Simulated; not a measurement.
PbO (Litharge):

```
Pb O
1.0
     3.99000    0.00000    0.00000
     0.00000    3.99000    0.00000
     0.00000    0.00000    5.01000
Pb O
2 2
Direct
  0.50000 0.00000 0.76000
  0.00000 0.50000 0.24000
  0.50000 0.50000 0.00000
  0.00000 0.00000 0.00000
```

Base run:

```yaml
Program: an electronic-structure code
Functional: HSE06 form with a typed share of exact exchange
Potentials_or_basis: built-in PAW
Cutoff: "420 eV (not typed: the program's choice for these potentials)"
k_mesh: 4 × 4 × 3
Occupations: fermi-dirac, width 0.05 eV
Spin: no spin polarisation
```

Its results: band gap on the k mesh 2.52 eV, indirect (least direct gap 4.24 eV); pressure -4.5 GPa; largest force 1.226 eV/Å.

Problem. The run is repeated on the same cell with these changes: share of exact exchange from 0.5 to 0. What comes out?

Solution. Band gap on the k mesh 1.15 eV, indirect (least direct gap 2.11 eV); pressure 3.0 GPa; largest force 0.013 eV/Å.

Caveats: odd divisions of the mesh miss points on the zone boundary, where band edges often lie, so the gap on the mesh can be too wide; spin-orbit coupling is left out, which as a rule narrows the gap of such compounds by several tenths of an eV; the PAW data sets come from PBE, with cores solved anew for the run's functional, which leaves a small shift of forces and pressure (some runs); forces of over 1 eV/Å show positions far from the minimum, so gaps and moduli don't describe the material at rest (some runs); the thresholds are loose for stress (some runs); the PAW data sets were made with another functional, which shifts forces and pressure a little (some runs).

A k mesh can miss the band edges.

Cost: of two timed runs behind this (inputs of 4 atoms), the shorter took 1.9 s of wall time and the longer 41 s, on 2 threads of Arm Neoverse N1. Launch command: `dft run input.yaml --threads 2 --pin off --max-ram 5632MiB --backend cpu --events-out ev --progress --plain --runs-dir out`. The hosts were shared, so the times are rough. The program was a development build.
